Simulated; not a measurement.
# Cs2NaInF6, relaxation

Launch command:

```bash
dft run input.yaml --threads 2 --pin off --max-ram 3584MiB --backend cpu --events-out ev --progress --plain --runs-dir out
```

The input file (plane waves):

```yaml
crystal:
  lattice:
    - [0.0, 4.419251, 4.419251]
    - [4.419251, 0.0, 4.419251]
    - [4.419251, 4.419251, 0.0]
  atoms:
    - { symbol: Cs, position: [0.25, 0.25, 0.25] }
    - { symbol: Cs, position: [0.75, 0.75, 0.75] }
    - { symbol: In, position: [0.0, 0.0, 0.0] }
    - { symbol: Na, position: [0.5, 0.5, 0.5] }
    - { symbol: F, position: [0.771, 0.229, 0.229] }
    - { symbol: F, position: [0.229, 0.771, 0.229] }
    - { symbol: F, position: [0.229, 0.771, 0.771] }
    - { symbol: F, position: [0.771, 0.229, 0.771] }
    - { symbol: F, position: [0.229, 0.229, 0.771] }
    - { symbol: F, position: [0.771, 0.771, 0.229] }
  symmetry: { tolerance: 0.0003 }
kpoints:
  mp_grid: { grid: [5, 5, 5], shift: [0, 0, 0] }
magnetization:
  spin_polarized: false
scf:
  occupations: { method: fermi_dirac }
  lower_state_search: "off"
hamiltonian:
  pseudopotentials: { kind: paw }
  xc: r2scan
basis:
  ecutwfc: 500
  fft_grid_basis: typed
relax:
  max_steps: 40
  cell: { p_target: 0.0 }
output:
  forces: true
  stress: true
  eigenvalues: true
  bader: true
  populations: true
  elf: true
  write_potential: true
  volumetric_format: npy
  dos:
    e_range: [-12, 8]
    de: 0.05
    projected: { site_lists: { Cs: [Cs], F: [F], In: [In], Na: [Na] } }
checkpoint:
  read: saved_state
```

Origin of the cell: a database entry, scaled a little.

The smearing width isn't typed, so it takes its default of 0.1 eV.

The saved state is a converged single point of the same cell.

Excerpt of the output:

```
SCF iter   1: F=-23343.374631 eV  HF=-23343.371321 eV  Δρ=6.53e-4  dr2=2.11e-4  dr2_τ=9.44e-4
SCF iter   2: F=-23343.374768 eV  HF=-23343.374639 eV  Δρ=3.27e-4  dr2=6.12e-5  dr2_τ=6.53e-5
SCF iter   3: F=-23343.374660 eV  HF=-23343.374633 eV  Δρ=1.48e-4  dr2=1.61e-5  dr2_τ=1.27e-5
SCF iter   4: F=-23343.374664 eV  HF=-23343.374664 eV  Δρ=2.86e-5  dr2=9.49e-7  dr2_τ=1.80e-7
SCF iter   5: F=-23343.374664 eV  HF=-23343.374664 eV  Δρ=5.18e-6  dr2=4.47e-8  dr2_τ=7.02e-9
relax step   1: F+E_penalty+E_count = -23343.374664 eV  Δ(F+E_penalty+E_count) = +0.000e0 eV  max|allowed force component| = 1.222e0 eV/Å  Δτ_max = 0.0000 Å  P = +4.187 GPa  Ω = 172.614 Å³  ( […]
relax step   2: F+E_penalty+E_count = -23343.602195 eV  Δ(F+E_penalty+E_count) = -2.275e-1 eV  max|allowed force component| = 1.657e-1 eV/Å  Δτ_max = 0.0438 Å  P = +0.217 GPa  Ω = 176.606 Å³ […]
relax step   3: F+E_penalty+E_count = -23343.608231 eV  Δ(F+E_penalty+E_count) = -6.035e-3 eV  max|allowed force component| = 2.577e-2 eV/Å  Δτ_max = 0.0107 Å  P = -0.003 GPa  Ω = 175.842 Å³ […]
relax step   4: F+E_penalty+E_count = -23343.608548 eV  Δ(F+E_penalty+E_count) = -3.172e-4 eV  max|allowed force component| = 1.541e-3 eV/Å  Δτ_max = 0.0023 Å  P = -0.009 GPa  Ω = 175.574 Å³ […]
relax step   5: F+E_penalty+E_count = -23343.609809 eV  Δ(F+E_penalty+E_count) = -1.261e-3 eV  max|allowed force component| = 1.481e-3 eV/Å  Δτ_max = 0.0000 Å  P = -0.019 GPa  Ω = 175.574 Å³  stress off target by 1.93e-2 GPa […]
SCF 5 converged in 5 iterations: F = -23343.609809 eV  dr2 = 2.76e-11
basis re-selected at this cell: Δ(F+E_penalty+E_count) = -1.261e-3 eV, ΔP = -0.010 GPa vs the last step (what re-selecting the basis moved, of the pressure what is left beyond the Pulay corre […]
SCF converged after 5 iterations
Free energy (F): -23343.609809 eV
Harris-Foulkes:  -23343.609809 eV  (|F-HF|=1.09e-11)
Internal energy: -23343.609809 eV  (E = F + TS)
E sigma→0 (E₀):  -23343.609809 eV
Fermi energy:    5.473801 eV
--- Per-component energies (eV) ---
  E_band       = -551.624548
  E_kinetic    = 1904.534500
  E_local      = -6974.319860  (includes V_loc(G=0)·N_el)
  E_nonlocal   = 984.816122
  E_hartree    = 2713.907200
  E_xc         = -1040.279697
  E_vxc        = -1137.788037  (∫ρ·V_xc dr)
  E_paw        = -15865.141959  (= ΣΔE_a)
  E_vpaw       = -833.833668  (= ΣTr[D̂ρ^β])
  E_aug_tail   = 0.006524  (compensation charges beyond the density's cutoff)
  E_vtau       = 77.145517  (kinetic-family band-sum trace: ∫τ·v_τ [+ j·A + Jᵃ·Aᵃ] dr)
  E_ewald      = -5067.983326
  E_core_change = 0.850688  (= ΣΔE_core)
  E_smearing   = -0.000000  (= −TS)
  Σ components = -23343.609809   (vs F -23343.609809, Δ=0.00e0)
--- Forces (eV/Å), atoms counted from 1 ---
  atom   1  Cs     0.000000     0.000000     0.000000
  atom   2  Cs    -0.000000    -0.000000    -0.000000
  atom   3  In    -0.000000    -0.000000    -0.000000
  atom   4  Na     0.000000     0.000000     0.000000
  atom   5  F      0.001481     0.000000    -0.000000
  atom   6  F      0.000000     0.001481     0.000000
  atom   7  F     -0.001481    -0.000000     0.000000
  atom   8  F     -0.000000    -0.001481    -0.000000
  atom   9  F      0.000000     0.000000     0.001481
  atom  10  F     -0.000000     0.000000    -0.001481
  max |Σ_I F_I| component: 1.04e-18 eV/Å
--- Stress (GPa, compression-positive) ---
       -0.019335      -0.000000      -0.000000
       -0.000000      -0.019335      -0.000000
       -0.000000      -0.000000      -0.019335
  P = ⅓ Tr σ = -0.0193 GPa (-0.193 kbar)
--- Relaxed structure (4 steps of the walk, 4 accepted, 1 SCFs on fresh bases) ---
  F+E_penalty+E_count = -23343.609809 eV   max|allowed force component| = 1.481e-3 eV/Å   (the final SCF, on the basis selected at the relaxed cell)
  cell:  # Å, volume = 175.5741 Å³
    - [0.0, 4.444369, 4.444369]
    - [4.444369, 0.0, 4.444369]
    - [4.444369, 4.444369, 0.0]
  atoms:
    - { symbol: Cs, position: [0.25, 0.25, 0.25] }
    - { symbol: Cs, position: [0.75, 0.75, 0.75] }
    - { symbol: In, position: [2.747e-19, -3.532e-19, -1.177e-19] }
    - { symbol: Na, position: [0.5, 0.5, 0.5] }
    - { symbol: F, position: [0.764572, 0.235428, 0.235428] }
    - { symbol: F, position: [0.235428, 0.764572, 0.235428] }
    - { symbol: F, position: [0.235428, 0.764572, 0.764572] }
    - { symbol: F, position: [0.764572, 0.235428, 0.764572] }
    - { symbol: F, position: [0.235428, 0.235428, 0.764572] }
    - { symbol: F, position: [0.764572, 0.764572, 0.235428] }
--- Löwdin populations: 10 sites ---
  site symbol       q [e]
     0     Cs      8.0126
     1     Cs      8.0126
     2     In     11.6422
     3     Na      8.2126
     4      F      7.6389
     5      F      7.6389
     6      F      7.6389
     7      F      7.6389
     8      F      7.6389
     9      F      7.6389
  spilling = 0.003495 (of n_electrons = 82.000000)
--- Bader charges: 10 sites ---
  site symbol  charge [e]  shift [e]
     0     Cs      0.9160     0.0000
     1     Cs      0.9160     0.0000
     2     In      2.1612     0.0037
     3     Na      0.9128     0.0006
     4      F     -0.8176     0.0005
     5      F     -0.8177     0.0005
     6      F     -0.8177     0.0005
     7      F     -0.8177     0.0005
     8      F     -0.8176     0.0005
     9      F     -0.8177     0.0005
  estimated error of the sums over rays = 1.7e-4 e
```

The starting structure.

Space group Fm-3m (No. 225); the run's cell has a = 6.250 Å, b = 6.250 Å, c = 6.250 Å, α = 60.00°, β = 60.00°, γ = 60.00°. Shortest distances: F–In 2.02 Å, F–Na 2.40 Å, F–F 2.86 Å, Cs–F 3.13 Å.

After:

Space group Fm-3m (No. 225); the run's cell has a = 6.285 Å, b = 6.285 Å, c = 6.285 Å, α = 60.00°, β = 60.00°, γ = 60.00°. Shortest distances: F–In 2.09 Å, F–Na 2.35 Å, F–F 2.96 Å, Cs–F 3.15 Å.

```yaml
Free_energy_lowered_by: 23.5 meV/atom
Volume_change: 1.71 %
Final_pressure: -0.02 GPa
Relaxation_steps_listed: 5
Formation_energy_elements_under_the_same_functional_gases_as_molecules_uncorrected: -3.019 eV/atom
Gap_on_the_mesh: 6.51 eV
```

Caveats: the relaxation held the start's symmetry, so the end may be a saddle point.

The run took 57 s on 2 threads of Arm Neoverse V2, on a shared host, peak memory 1.1 GiB, from a saved density.
